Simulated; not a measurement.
MgZn2O3 (P-3m1) from a database of computed structures, relaxed with r2SCAN. The symmetry is P-3m1 (No. 164, trigonal); a = 3.006 Å, c = 7.343 Å in the conventional setting, 9.58 Å³ an atom. Mg has 6 O at 2.10 Å; Zn has 6 O at 2.13–2.14 Å; O has 3 Mg at 2.10 Å and 3 Zn at 2.14 Å; O has 6 Zn at 2.13 Å.

```
Mg Zn O
1.0
     3.00571    0.00000    0.00000
    -1.50285    2.60302    0.00000
     0.00000    0.00000    7.34291
Mg Zn O
1 2 3
Direct
  0.00000 0.00000 0.00000
  0.33333 0.66667 0.66829
  0.66667 0.33333 0.33171
  0.33333 0.66667 0.16137
  0.66667 0.33333 0.83863
  0.00000 0.00000 0.50000
```

The questions ask for values computed with a plane-wave code on this geometry. Calculated for a static, non-magnetic cell.

Given (12×12×4 mesh): LDA gives a direct gap of 1.92 eV at Γ.

Task: What does HSE06 give for the gap (6×6×2 mesh)?

Result: HSE06 gives a direct gap of 3.76 eV at Γ. The gap differs by +1.83 eV from LDA's.

Task: Estimate the gap with DDH-PBE0 on 6×6×2.

Result: The DDH-PBE0 gap is direct at Γ: 4.21 eV. The share of exact exchange is 0.225. The gap differs by +2.29 eV from LDA's.

Task: How does the gap change from LDA to PBE0 (6×6×2)?

Result: With PBE0 the gap is 4.48 eV and direct, at Γ. The gap differs by +2.55 eV from LDA's.

Task: What are ε∞ and the Born charges with PBE?

Result: ε∞: 4.49 along x and y, 4.37 along z. Born charges, averaged over directions: Mg +2.20, Zn +2.29, O -2.29 to -2.24 e.

Task: Relaxed again with PBEsol, is the cell stable at the zone centre, and where do its optical modes lie?

Result: All optical modes at Γ are real, from 117 to 558 cm⁻¹ without the longitudinal term; this says nothing of other wave vectors. With the long-range field the highest mode reaches 624 cm⁻¹.

The meshes of the hybrids are coarse, so their gaps aren't converged to the digits shown.

Cost: 10 timed runs behind this took 1.5 to 70 s of wall time each (median 15 s), on 4 threads of Intel Xeon 6975P-C (Granite Rapids). Among them: LDA single point (6 atoms), 1.5 s; PBE band structure (6 atoms), 1.8 s; PBEsol relaxation (6 atoms), 7.9 s; r2SCAN relaxation (6 atoms), 10 s; PBE0 single point (6 atoms), 21 s; PBEsol phonon run, 64 s. Launch command: `dft run input.yaml --threads 4 --pin off --max-ram 5529MiB --backend cpu --events-out ev --progress --plain --runs-dir out`. This isn't a like-for-like benchmark. The hosts were shared, and the program was a development build.
